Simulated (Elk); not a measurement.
Th in Elk: convergence with k mesh

Th:

```
Th
1.0
    -2.05500    2.05500    2.05500
     2.05500   -2.05500    2.05500
     2.05500    2.05500   -2.05500
Th
1
Direct
  0.00000 0.00000 0.00000
```

This isn't the form of Th at room conditions, which is fcc.

| Quantity | Value |
| --- | --- |
| Program | Elk 11.2.3 (patched build) |
| Task | convergence study |
| Functional | LDA |
| Potentials or basis | APW+lo |
| rgkmax | 8 |
| k mesh | 2 × 2 × 2 |
| Occupations | fermi-dirac, width 0.05 eV |
| Spin | no spin polarisation |

These are the settings of the first run; the series varies k mesh, with any setting tied to it.

Hardware: 2 threads of Arm Neoverse V1 (shared host).

```tsv
k mesh	energy less the tightest run, at zero smearing (meV/atom)	SCF cycles	CPU time (s)	peak memory (GiB)
2 × 2 × 2	-2154.54	17	5.8	0.08
3 × 3 × 3	7.75	17	6.1	0.07
4 × 4 × 4	74.35	17	7.2	0.08
6 × 6 × 6	3.01	17	9.5	0.07
7 × 7 × 7	-27.53	17	11	0.07
9 × 9 × 9	19.46	17	15	0.07
11 × 11 × 11	-11.78	17	22	0.08
13 × 13 × 13	0.00	17	31	0.08
```

Not settled before the last step: the energy (to 1 meV/atom). Meshes of other sizes hit other points, so gaps and Fermi surfaces needn't settle smoothly. The tightest run that finished is the yardstick and may itself not be fully converged.

Caveat, for the tightest run too: spin-orbit coupling is left out, which moves the levels of the heavy elements.
